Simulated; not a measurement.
**C: the effect of functional**

C:

```
CELL_PARAMETERS angstrom
2.14141 -1.23642 0.00000
2.14141 1.23642 0.00000
-1.38820 0.00000 3.52603
ATOMIC_POSITIONS crystal
C 0.16664 0.16664 0.99991
C 0.83336 0.83336 0.00009
```

This is a stacking variant of graphite.

The cell isn't the ideal one: volume scaled by 1.02.

Alike in all runs:

- Program: an electronic-structure code
- Task: single point
- Potentials or basis: all-electron LAPW, scalar-relativistic
- Basis error allowed: 0.001 eV/atom
- k mesh: 13 × 13 × 8
- Occupations: fermi-dirac, width 0.05 eV
- Spin: no spin polarisation

```tsv
functional	cutoff	gap on the mesh (eV)	pressure (GPa)
LDA	526 eV (chosen from the basis error)	0.89	-9.1
PBEsol	522 eV (chosen from the basis error)	0.91	-4.4
r2SCAN	521 eV (chosen from the basis error)	?	?
```

**Question.** What does the run with functional r2SCAN give?

**Answer.** gap on the mesh 0.98 eV; pressure -5.6 GPa.

Caveats: an odd mesh through Γ misses points on the zone boundary, where band edges often lie; this functional lacks dispersion, which binds the layers, so the pressure and a relaxed spacing across them are unreliable (some runs).

Runs at the PBE level aren't shown here.

Wall time of the runs with 2 atoms in the input: r2SCAN single point, 71 s; PBEsol single point, 74 s; LDA single point, 80 s. They ran on one thread of Intel Xeon at 2.5 GHz (Skylake/Cascade Lake). The times give a sense of scale, and aren't a controlled comparison. The hosts were shared, so the times are rough. The program was a development build.
